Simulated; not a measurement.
# What is wrong with this input? (Ni₃Ge)

The input below was meant for crystalline Ni₃Ge, with r2SCAN, plane waves and PAW.

```yaml
crystal:
  lattice:
    - [1.8681716116, 0.0, 0.0]
    - [0.0, 1.8681716116, 0.0]
    - [0.0, 0.0, 1.8681716116]
  atoms:
    - { symbol: Ni, position: [0.5, 0.0, 0.5] }
    - { symbol: Ni, position: [0.0, 0.5, 0.5] }
    - { symbol: Ni, position: [0.5, 0.5, 0.0] }
    - { symbol: Ge, position: [0.0, 0.0, 0.0] }
basis:
  ecutwfc: 500
kpoints:
  mp_grid: { grid: [12, 12, 12] }
hamiltonian:
  xc: r2scan
scf:
  occupations: { method: gaussian, width: 0.1 }
  max_iter: 70
output:
  forces: true
  stress: true
  eigenvalues: true
```

Command:

```bash
dft run input.yaml --threads 1 --pin off --max-ram 2560MiB --backend cpu --events-out ev --progress --plain --runs-dir out
```

The program printed (HF is the Harris–Foulkes energy, dr2 the density residual in eV):

```text
Pseudopotential: Ni, paw, valence charge 18, recommended cutoff 500 eV (meta_gga)
Pseudopotential: Ge, paw, valence charge 14, recommended cutoff 500 eV (meta_gga)
Crystal: 4 atoms, lattice volume = 6.520 Å³
Basis set: ecut = 500 eV, 171 PW (Γ), exchange–correlation on 60×60×60 points (64 copies of the dense FFT grid, shifted against one another)
Bands: 41, of which v1, the nominal top of the filled ones, is band 34 counted from 1 (33 counted from 0)
Symmetry: 48 space group operations
Space group: Pm-3m (ITA 221), of the structure as read, at distance tolerance 1.9e-5 Å
k-points: 84 of 1728
PAW frozen core: Ni, regenerated for the run's functional (the file was generated under x = pbe(κ = 0.804, μ = 0.2195), c = pbe(β = 0.0667))
PAW frozen core: Ge, regenerated for the run's functional (the file was generated under x = pbe(κ = 0.804, μ = 0.2195), c = pbe(β = 0.0667))
Initial density: superposition of atomic densities, corrected by the library's trained network
SCF iter   1: HF=-21190.212138 eV  Δρ=3.50e0  dr2=1.48e2  dr2_τ=1.57e1
SCF iter   2: HF=-21222.403786 eV  Δρ=1.67e0  dr2=3.12e1  dr2_τ=5.30e0
SCF iter   3: HF=-21300.983470 eV  Δρ=5.14e-1  dr2=4.86e0  dr2_τ=1.06e0
SCF iter   4: HF=-21309.531217 eV  Δρ=1.72e-1  dr2=1.04e0  dr2_τ=3.76e-1
automatic band count: iteration 4 solves 40 bands in place of 41: the levels show a gap, and the empty bands left out lie too high to hold charge; the band table lists the bands solved (type scf.n_extra_bands for more)
   ...
SCF iter   7: HF=-21308.249712 eV  Δρ=5.60e-4  dr2=3.21e-6  dr2_τ=2.25e-6
SCF iter   8: HF=-21308.249727 eV  Δρ=9.32e-5  dr2=7.77e-8  dr2_τ=9.89e-8
SCF iter   9: F=-21308.249727 eV  HF=-21308.249727 eV  Δρ=1.11e-5  dr2=2.76e-9  dr2_τ=2.98e-9
Error: refused after 9 iterations: one_centre_occupation = 2.27e0 (threshold 2.00e0); read on the Ni atom at site 2 (counted from 0), in its partial waves of l = 1. The loop had accepted its state. The figure is how many electrons the atom's PAW partial-wave expansion lays in one spin orbital inside its sphere …
```

Task: What is the cause?
A. Lattice vectors converted from bohr twice
B. A functional's name that the program doesn't know
C. No spin polarisation on a magnet
D. A charge on a gapped cell under fixed occupations
E. A smearing that washes the moments out

Result: A. Every length is 0.529 of its true value, so the cell is crushed to 15 % of its volume. The cure is the vectors in angstrom.

Fix (which also takes the iteration limit of the reference run):

```diff
 crystal:
   lattice:
-    - [1.8681716116, 0.0, 0.0]
-    - [0.0, 1.8681716116, 0.0]
-    - [0.0, 0.0, 1.8681716116]
+    - [3.5303341067, 0.0, 0.0]
+    - [0.0, 3.5303341067, 0.0]
+    - [0.0, 0.0, 3.5303341067]
 scf:
-  max_iter: 70
```

Result of the mended run: a pressure of 0.42 GPa, no gap.

Time of the mended run: 12 s on 1 thread of Intel(R) Xeon(R) 6975P-C (Granite Rapids), on a shared host, peak memory 0.53 GiB.